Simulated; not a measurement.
An input for YAgW2O8

```yaml
crystal:
  lattice:
    - [5.047718, -5.420774, 0.0]
    - [5.047718, 5.420774, 0.0]
    - [-4.420246, 0.0, 5.846975]
  atoms:
    - { symbol: "Y", position: [0.301258, 0.698742, 0.0] }
    - { symbol: "Y", position: [0.698742, 0.301258, 0.0] }
    - { symbol: Ag, position: [0.683105, 0.683105, 0.517415] }
    - { symbol: Ag, position: [0.316895, 0.316895, 0.482585] }
    - { symbol: W, position: [0.211488, 0.211488, 0.968777] }
    - { symbol: W, position: [0.788512, 0.788512, 0.031223] }
    - { symbol: W, position: [0.164493, 0.835507, 0.5] }
    - { symbol: W, position: [0.835507, 0.164493, 0.5] }
    - { symbol: O, position: [0.101997, 0.35286, 0.756698] }
    - { symbol: O, position: [0.898003, 0.64714, 0.243302] }
    - { symbol: O, position: [0.64714, 0.898003, 0.243302] }
    - { symbol: O, position: [0.35286, 0.101997, 0.756698] }
    - { symbol: O, position: [0.218769, 0.685255, 0.648119] }
    - { symbol: O, position: [0.781231, 0.314745, 0.351881] }
    - { symbol: O, position: [0.314745, 0.781231, 0.351881] }
    - { symbol: O, position: [0.685255, 0.218769, 0.648119] }
    - { symbol: O, position: [0.958788, 0.698559, 0.913275] }
    - { symbol: O, position: [0.041212, 0.301441, 0.086725] }
    - { symbol: O, position: [0.301441, 0.041212, 0.086725] }
    - { symbol: O, position: [0.698559, 0.958788, 0.913275] }
    - { symbol: O, position: [0.978247, 0.978247, 0.658288] }
    - { symbol: O, position: [0.021753, 0.021753, 0.341712] }
    - { symbol: O, position: [0.555983, 0.555983, 0.864114] }
    - { symbol: O, position: [0.444017, 0.444017, 0.135886] }
kpoints:
  mp_grid: { grid: [3, 3, 4] }
scf:
  occupations: { method: fermi_dirac, width: 0.02 }
  max_iter: 2
hamiltonian:
  xc: pbe
  pseudopotentials: { kind: paw }
output:
  forces: true
  stress: true
  populations: true
  efg: { quadrupole_moments_barn: { O: -0.02558 }, contact_densities: true }
```

```sh
dft run input.yaml --threads 1 --pin off --max-ram 2560MiB --backend cpu --events-out ev --progress --plain --runs-dir out
```

Task: Does this calculation finish, and if not, why?

Result: No converged result was reached. The input holds a cap of too few SCF iterations. The program says:

```
Error: did not converge after 2 iterations: dr2 = 8.79e-3 (threshold 1.00e-7), under the density mixer `msr1`, which `scf.mixing.algorithm: auto` chose by the deck's other keys (type `scf.mixing.algorithm: msr1` to keep it); raise `scf.max_iter`, which need not help a stalled SCF, or adjust the mixing (`scf.mixing`) or, under a smearing, its width (`scf.occupations.width`, in either direction: another width is another result) …
```

```
SCF iter   1: F=—  HF=-73511.296608 eV  |F-HF|=—  |Δ(HF+E_count)|=         —  Δρ=3.62e-3  dr2=3.27e-2  ethr=1.77e-3  ⟨swp⟩=7.7  Hψ=16402  notcnv=0
preconditioner: auto → Resta (q_TF=auto, 2.547 Å⁻¹)  ε∞=6.0  [insulator: Δε(μ)=2.823 eV  Ē_g=11.697 eV  σ=0.020 eV  W_gap=1.00  n_scr=82 (ndim 8)  ℏωp=26.3 eV  f_vac=0.047  D(μ)=0.00/eV (n_scr^D=0)  ε∞_Penn≈6.0]
SCF iter   2: F=—  HF=-73511.295850 eV  |F-HF|=—  |Δ(HF+E_count)|=   7.58e-4  Δρ=1.93e-3  dr2=8.79e-3  ethr=1.54e-5  ⟨swp⟩=5.6  Hψ=10194  notcnv=0
```

Against a sound input the change was `scf.max_iter`: not typed → 2.

With the sound settings the run converges and gives V_zz (10²¹ V/m²) Y -4.31 (η 0.24), Ag -6.08 (η 0.40), W5 20.2 (η 0.18), W7 15.45 (η 0.43), O9 -3.71 (η 0.52), O13 -1.14 (η 0.52), among others; a site carries the number of its first atom in the input. At this cell the PBE pressure is -5 GPa, so with PBE the cell would shrink if it were relaxed. The entry's cell may itself be off. The largest force is 1.0 eV/Å, so the atoms aren't at the calculated equilibrium and relaxing them would move these values. Without spin–orbit coupling the gradients at and beside W can be off by some per cent, at some sites by more.

Of two timed runs behind this (inputs of 24 atoms; 1 unconverged or failed), the shorter lasted 36 s of wall time and the longer 72 s, on one thread of Arm Neoverse V1. The hosts were shared with other jobs. The program was a development build.
